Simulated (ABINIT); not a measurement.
LuSb:

```
Lu Sb
1.0
     0.00000    3.03933    3.03933
     3.03933    0.00000    3.03933
     3.03933    3.03933    0.00000
Lu Sb
1 1
Cartesian
  0.0000 0.0000 0.0000
  3.0393 3.0393 3.0393
```

The cell is a database's computed one.

```yaml
Program: ABINIT 10.8.3 (patched build)
Task: relaxation of cell and atoms
Functional: LDA
Potentials_or_basis: JTH PAW LDA v2.0
Cutoff: 626 eV
k_mesh: 6 × 6 × 6
Occupations: fermi-dirac, width 0.05 eV
Spin: no spin polarisation
```

At the start: pressure -4.7 GPa; volume 28.08 Å³/atom.

Question: Where does the relaxation end?

Answer: Over 5 steps the energy falls by 32.1 meV/atom and the volume is 26.03 Å³/atom (-7.3 %); space group Fm-3m (No. 225, to 0.05 Å).

Step by step:
| step | energy change (eV) | largest force (eV/Å) | pressure (GPa) | volume (Å³) |
| --- | --- | --- | --- | --- |
| 1 | 0.0000 | 0.0000 | -4.70 | 56.15 |
| 2 | -0.0216 | 0.0000 | -3.91 | 55.35 |
| 3 | -0.0639 | 0.0000 | 0.41 | 51.76 |
| 4 | -0.0643 | 0.0000 | -0.02 | 52.07 |
| 5 | -0.0643 | 0.0000 | 0.00 | 52.06 |

Final structure:
```
Lu Sb
1.0
     0.00000    2.96358    2.96358
     2.96358    0.00000    2.96358
     2.96358    2.96358    0.00000
Lu Sb
1 1
Direct
  0.00000 0.00000 0.00000
  0.50000 0.50000 0.50000
```

A run of the LDA cell relaxation behind this (2 atoms in its input) needed 1.9 min (wall time) on 4 MPI ranks of Intel Xeon Platinum 8259CL (Skylake/Cascade Lake). The command was `mpirun --bind-to none -np 4 abinit run.abi > log 2>&1`. The host was shared with other jobs.
